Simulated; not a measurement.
# Point defect: Sn interstitial in SnO2

The calculation used DFT PBE, scalar-relativistic, plane waves, PAW. Settings: 420 eV cutoff, 3×3×3 k-mesh, Gaussian smearing of 0.01 eV, collinear spin in charge +1, +3 alone.

Host crystal, relaxed:

```
Sn O
1.0
     4.82719    0.00000    0.00000
     0.00000    4.82719    0.00000
     0.00000    0.00000    3.23815
Sn O
2 4
Direct
  0.50000 0.50000 0.50000
  0.00000 0.00000 0.00000
  0.19342 0.80658 0.50000
  0.80658 0.19342 0.50000
  0.30658 0.30658 0.00000
  0.69342 0.69342 0.00000
```

Supercell of 24 atoms, rows in host cell vectors: -1 -1 0; 1 -1 0; 0 1 2. Atoms relax at the host's cell from a start displaced at random by 0.06 Å near the defect, so other minima may exist. The cell is small, so energies carry finite-size errors of tenths of an eV. The host's Kohn–Sham gap is 0.68 eV. Atoms are taken from and returned to the elements' standard states. Charged cells are corrected for image charges with the computed static dielectric tensor (mean 13.0) and aligned with the host's potential at far atoms (alignment terms reach 2.79 eV; the program doubts the alignment in some charges, where it is up to 2.79 eV). No band-filling term is added, and the Fermi level counts from the host's valence band top.

Starting moments were lost in some runs.

Defect: Sn interstitial set at (0.000, 0.500, 0.250) of the host cell. In charges +3, +2, +1, 0 some atom moved by up to 1.0 Å, so the relaxed defect can differ in kind from the start. Before relaxation its nearest neighbours are 4 O at 1.93 Å.

| charge | E_f at the valence band top (eV) | over the neutral state (eV) | moment (μB) | largest move (Å) | atoms near the site |
| --- | --- | --- | --- | --- | --- |
| +3 | -0.49 | -6.85 | 0.00 | 0.81 | 2 O at 2.01 Å, 4 O at 2.13 Å, 2 Sn at 2.82 Å |
| +2 | 1.83 | -4.53 | 0.00 | 0.87 | 1 O at 2.03 Å, 1 O at 2.05 Å, 2 O at 2.10 Å, 2 O at 2.29 Å, 1 Sn at 2.75 Å, 1 Sn at 2.95 Å |
| +1 | 4.29 | -2.07 | 0.00 | 0.94 | 1 O at 2.02 Å, 1 O at 2.08 Å, 2 O at 2.10 Å, 2 O at 2.40 Å, 1 Sn at 2.71 Å |
| 0 | 6.36 | 0.00 | 0.00 | 0.97 | 1 O at 2.09 Å, 2 O at 2.20 Å, 1 Sn at 2.62 Å, 1 O at 2.62 Å, 1 Sn at 2.78 Å, 2 O at 2.90 Å |

Among the charges computed the stable one is +3 at the valence band top and stays so across the gap. In charge +2, +1, 0 the extra carrier would gain by moving to a band edge of the host, so it isn't bound in the gap. In charge +3, +1 the cell has partly filled bands: a level of the defect may be part filled, the carrier may sit in the host's bands, or levels may cross between the k points, so transitions that involve it are doubtful. Other sites of the defect weren't tried.

Run times: 7 of the runs behind this (inputs of 2 to 25 atoms) needed 4.1 s to 5.5 min of wall time each (median 65 s), on 1 to 4 threads of AMD EPYC 9R45 (Zen 5) or Intel Xeon Platinum 8488C (Sapphire Rapids), where recorded. Among them: PBE single point (24 atoms), 4.1 s on 4 threads; PBE relaxation (4 runs, 25 atoms), 65 s to 5.5 min each on 4 threads. Launch command of the longest: `dft run input.yaml --threads 4 --pin off --max-ram 10240MiB --backend cpu --events-out ev --progress --plain --runs-dir out`. Each time covers all that its run computed. Some machines were shared with other jobs. The program was a development build.
